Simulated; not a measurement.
Wanted: the native input for a run.

* Task: band structure
* Functional: PBE0
* Potentials or basis: built-in PAW
* Cutoff: 420 eV (not typed: the program's choice for these potentials)
* k mesh: 6 × 6 × 4
* Occupations: fermi-dirac, width 0.05 eV
* Spin: no spin polarisation
* Path: [["G", "M", "K", "G", "A", "L", "H", "A"], ["L", "M"], ["K", "H"]]
* Points for each segment of the path: 4

Crystal: MgZnO2.

```
Zn Mg O
1.0
     3.30570    0.00000    0.00000
    -1.65285    2.86282    0.00000
     0.00000    0.00000    5.20910
Zn Mg O
1 1 2
Direct
  0.66667 0.33333 0.00318
  0.33333 0.66667 0.49674
  0.66667 0.33333 0.38934
  0.33333 0.66667 0.88273
```

The cell comes from a database or a generator and needn't be the stable form of this composition.

The input as run:

input

```
crystal:
  lattice:
    - [3.3057012125, 0.0, 0.0]
    - [-1.6528506062, 2.8628212273, 0.0]
    - [0.0, 0.0, 5.2091]
  atoms:
    - { symbol: Zn, position: [0.6666666667, 0.3333333333, 0.003184] }
    - { symbol: Mg, position: [0.3333333333, 0.6666666667, 0.49674] }
    - { symbol: O, position: [0.6666666667, 0.3333333333, 0.389344] }
    - { symbol: O, position: [0.3333333333, 0.6666666667, 0.882732] }
hamiltonian:
  xc: pbe0
  pseudopotentials: { kind: paw }
kpoints:
  mp_grid: { grid: [6, 6, 4] }
  band_path:
    path:
      - [[0.0, 0.0, 0.0], [0.5, 0.0, 0.0], [0.3333333333, 0.3333333333, 0.0], [0.0, 0.0, 0.0], [0.0, 0.0, 0.5], [0.5, 0.0, 0.5], [0.3333333333, 0.3333333333, 0.5], [0.0, 0.0, 0.5]]
      - [[0.5, 0.0, 0.5], [0.5, 0.0, 0.0]]
      - [[0.3333333333, 0.3333333333, 0.0], [0.3333333333, 0.3333333333, 0.5]]
    npoints: 4
scf:
  occupations: { method: fermi_dirac, width: 0.05 }
  n_extra_bands: 10
output:
  forces: true
  stress: true
  eigenvalues: true
  fatbands: false
```

Results of the run:

- Pressure: -4.8 GPa
- Largest force: 0.099 eV/Å
- Band gap on the k mesh: 4.09 eV, direct
- Band gap along the path: 4.10 eV, direct

Caveat: the pressure holds a Pulay correction of +0.5 GPa for the finite cutoff; the PAW data sets come from PBE, with cores solved anew for the run's functional, which leaves a small shift of forces and pressure; the thresholds are loose for stress.

It took 43 s on 1 × NVIDIA H100 80GB HBM3 with 2 threads of AMD EPYC 7R13 Processor (Zen 3), on a shared host, peak memory 2.6 GiB.
